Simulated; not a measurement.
Energy ranking of SbRh structures

These are results of DFT PBE, scalar-relativistic, plane waves, PAW, not measurements. Settings: cutoff 420 eV, Γ-centred meshes no coarser than 0.19 Å⁻¹ for metals and 0.3 Å⁻¹ for insulators (2π included), Gaussian smearing.

Temperature and zero-point effects are left out. Only the structures computed here compete, so a lower one can exist. The k mesh leaves about 4 meV/atom of noise in metals. Spin–orbit coupling is left out. No run is spin-polarised.

```csv
#,started from,space group,atoms,V (Å³/atom),ΔE (meV/atom),gap on mesh (eV),rattle test
1,database cell,Pnma (No. 62),8,19.0,0,0.00,-
2,a rattled cell,P4/nmm (No. 129),4,18.7,116,0.00,-
3,AuCd (B19) type,Pmma (No. 51),4,18.8,331,0.00,-
4,rock salt type,Fm-3m (No. 225),2,19.9,381,0.00,falls lower
```

The lowest structure: Space group Pnma (No. 62), orthorhombic, a = 6.037 Å, b = 3.921 Å, c = 6.424 Å. Sb has 6 Rh at 2.62–2.80 Å; Rh has 6 Sb at 2.62–2.80 Å and 4 Rh at 3.10–3.18 Å. Its energy against the elements is -0.47 eV/atom. Formation energies are uncorrected and refer to the lowest elemental structures computed at the same level.

Space group Pnma (No. 62). a = 6.037 Å, b = 3.921 Å, c = 6.424 Å, α = 90.00°, β = 90.00°, γ = 90.00°
```csv
atom,site,symmetry,x,y,z
Sb,4c,.m.,0.8032,0.7500,0.5918
Rh,4c,.m.,0.9940,0.7500,0.1946
```

The second: Space group P4/nmm (No. 129), tetragonal, a = 3.710 Å, c = 5.436 Å. Sb has 6 Rh at 2.64–2.79 Å; around Rh lie 6 Sb at 2.64–2.79 Å.

Cost: 8 of the runs behind this took 2.7 s to 9.8 min of wall time each (median 24 s), on 1 to 4 threads of various Arm Neoverse and Intel Xeon processors (where recorded). Launch command of the longest: `dft run input.yaml --threads 1 --pin off --max-ram 2560MiB --backend cpu --events-out ev --progress --plain --runs-dir out`. Some hosts were shared with other jobs. The program was a development build.
